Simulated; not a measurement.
**How much do the gradients of Li2ZnCl4 depend on the method?**

Cell: an entry of the Crystallography Open Database (COD), its atoms then relaxed with PBE in this cell.

```
CELL_PARAMETERS angstrom
0.00000 5.17290 5.17290
5.17290 0.00000 5.17290
5.17290 5.17290 0.00000
ATOMIC_POSITIONS crystal
Li 0.12500 0.12500 0.12500
Li 0.62500 0.12500 0.12500
Li 0.12500 0.12500 0.62500
Li 0.12500 0.62500 0.12500
Zn 0.75000 0.75000 0.75000
Zn 0.50000 0.50000 0.50000
Cl 0.87853 0.87853 0.87853
Cl 0.88560 0.37147 0.37147
Cl 0.87853 0.87853 0.36440
Cl 0.37147 0.88560 0.37147
Cl 0.36440 0.87853 0.87853
Cl 0.37147 0.37147 0.37147
Cl 0.87853 0.36440 0.87853
Cl 0.37147 0.37147 0.88560
```

Atom numbers follow the list; atoms alike are taken as one site, whose name carries the number of the first.

First run. Computed with an electronic-structure code: DFT, PBE, plane waves and PAW, scalar-relativistic, 420 eV cutoff, Γ-centred 5×5×5 k-points, Fermi–Dirac smearing 0.02 eV.

```json
{"site": "Li", "atom": "1", "V_zz (10²¹ V/m²)": "0.048", "η": "0.00"}
{"site": "Cl", "atom": "7", "V_zz (10²¹ V/m²)": "12.55", "η": "0.00"}
```

Second run. The same atoms and settings, except that the functional is r2SCAN and the cutoff is 500 eV.

**Question.** What does the second run give?

**Answer.** 

```
site  atom   V_zz     η  change of V_zz
  Li     1  0.049  0.00            0.00
  Cl     7  11.74  0.00           -0.81
```

The largest change of V_zz is on Cl, from 12.55 to 11.74. In per cent, |V_zz| changes by -6 on Cl (all sites that start above 0.5). Sites without a gradient aren't listed.

Run times: of two timed runs behind this (inputs of 14 atoms), the shorter took 31 s of wall time and the longer 35 s, on one thread of Arm Neoverse V1. Launch command: `dft run input.yaml --threads 1 --pin off --max-ram 2560MiB --backend cpu --events-out ev --progress --plain --runs-dir out`. The hosts were shared, and the program was a development build.
